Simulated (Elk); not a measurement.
# BW: Wannier functions with PBE

BW:

```
W B
1.0
     1.58091   -4.24112    0.00000
     1.58091    4.24112    0.00000
     0.00000    0.00000    3.09513
W B
2 2
Direct
  0.14461 0.85539 0.25000
  0.85539 0.14461 0.75000
  0.43898 0.56102 0.25000
  0.56102 0.43898 0.75000
```

The cell comes from a database or a generator and needn't be the stable form of this composition.

```
Program                                : Elk 11.2.3 (patched build)
Task                                   : Wannier functions
Functional                             : PBE
Potentials or basis                    : APW+lo
rgkmax                                 : 8
k mesh                                 : 5 × 5 × 5
Occupations                            : fermi-dirac, width 0.05 eV
Spin                                   : no spin polarisation
Bands given to Wannier90 (first, last) : [23, 54]
Wannier projections                    : W spd, B sp
Num wann                               : 26
tasks                                  : [0]
Muffin-tin radii                       : W 2.55, B 1.64 bohr
gmaxvr                                 : 14
lmaxapw                                : 9
lmaxo                                  : 8
nrmtscf                                : 1.5
nempty                                 : 14
epspot                                 : 1e-06
epsengy                                : 1e-05
maxscl                                 : 120
tshift                                 : no
```

| Item | Value |
| --- | --- |
| Band gap on the k mesh | none (metal or under the smearing width) |
| Total Wannier spread | 35.09 Å² over 26 functions |
| Density of states at the Fermi level | 1.69 states/eV per cell |

Levels at points of the mesh, in eV from the Fermi level:
```
           k point  band 29  band 30  band 31  band 32  band 33  band 34
(0.00, 0.00, 0.00)    -2.88    -1.38    -0.80    -0.07     1.11     1.11
```

Wannier centres (Å) and spreads (Å²):
```csv
function,x,y,z,spread
1,0.003,-0.523,0.731,1.874
2,0.006,-1.025,1.652,1.950
3,-1.025,-1.617,0.776,1.756
4,0.937,-1.573,0.778,2.061
5,0.008,-1.087,-0.089,1.929
6,-0.012,-1.219,0.773,0.992
7,-0.004,-1.319,0.810,1.132
8,-0.006,-1.675,0.758,1.563
9,-0.006,-1.121,0.774,1.096
10,-0.008,0.377,-0.784,2.017
11,-0.081,1.367,-1.649,1.899
12,1.048,1.512,-0.774,1.794
13,-0.114,1.898,-0.755,1.813
14,-0.076,1.341,0.098,1.885
15,0.034,1.223,-0.774,1.004
16,0.000,1.205,-0.781,1.068
17,-0.649,1.316,-0.772,1.752
18,0.066,1.174,-0.774,1.044
19,-0.350,-3.987,0.847,0.804
20,-0.002,-3.617,0.382,0.812
21,0.389,-3.923,0.861,0.807
22,-0.037,-3.352,1.002,0.809
23,-0.338,4.002,-0.727,0.804
24,-0.009,3.554,-1.168,0.801
25,0.390,3.923,-0.713,0.816
26,-0.043,3.393,-0.489,0.808
```

It took 8.3 min on 4 threads of Arm Neoverse N1, with other jobs on the host, peak memory 0.19 GiB.

Caveat: the k mesh is coarse (spacing up to 0.42 Å⁻¹), so the values aren't converged; the spread hadn't reached its minimum; some core charge leaks from the spheres. Spin-orbit coupling is left out, which matters for the levels of W.
